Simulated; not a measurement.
A run of the program:

input.yaml

```yaml
crystal:
  lattice:
    - [5.26, 0.0, 0.0]
    - [0.0, 5.068, 0.0]
    - [0.0, 0.0, 5.077]
  atoms:
    - { symbol: Zr, position: [0.53, 0.733, 0.25] }
    - { symbol: Zr, position: [0.47, 0.267, 0.75] }
    - { symbol: Zr, position: [0.03, 0.267, 0.25] }
    - { symbol: Zr, position: [0.97, 0.733, 0.75] }
    - { symbol: O, position: [0.729, 0.463, 0.5] }
    - { symbol: O, position: [0.271, 0.537, 0.0] }
    - { symbol: O, position: [0.229, 0.537, 0.5] }
    - { symbol: O, position: [0.771, 0.463, 0.0] }
    - { symbol: O, position: [0.861, 0.932, 0.394] }
    - { symbol: O, position: [0.139, 0.068, 0.894] }
    - { symbol: O, position: [0.361, 0.068, 0.394] }
    - { symbol: O, position: [0.639, 0.932, 0.894] }
hamiltonian:
  xc: pbe
  pseudopotentials: { kind: paw }
kpoints:
  mp_grid: { grid: [5, 5, 5] }
scf:
  occupations: { method: gaussian, width: 0.011 }
output:
  forces: true
  stress: true
  eigenvalues: true
```

Potentials or basis: built-in PAW.

Command:

```sh
$ dft run input.yaml --threads 4 --pin off --max-ram 11264MiB --backend cpu --events-out ev --progress --plain --runs-dir out
```

Hardware: 4 threads of Arm Neoverse V2, with other jobs on the host.

Q: How long does it take, and how much memory?

A: Wall time 5.1 s on 4 threads of Arm Neoverse V2, with other jobs on the host, peak memory 0.52 GiB. Counts: scf iterations 7, plane waves 2629, k points 27, bands 60.
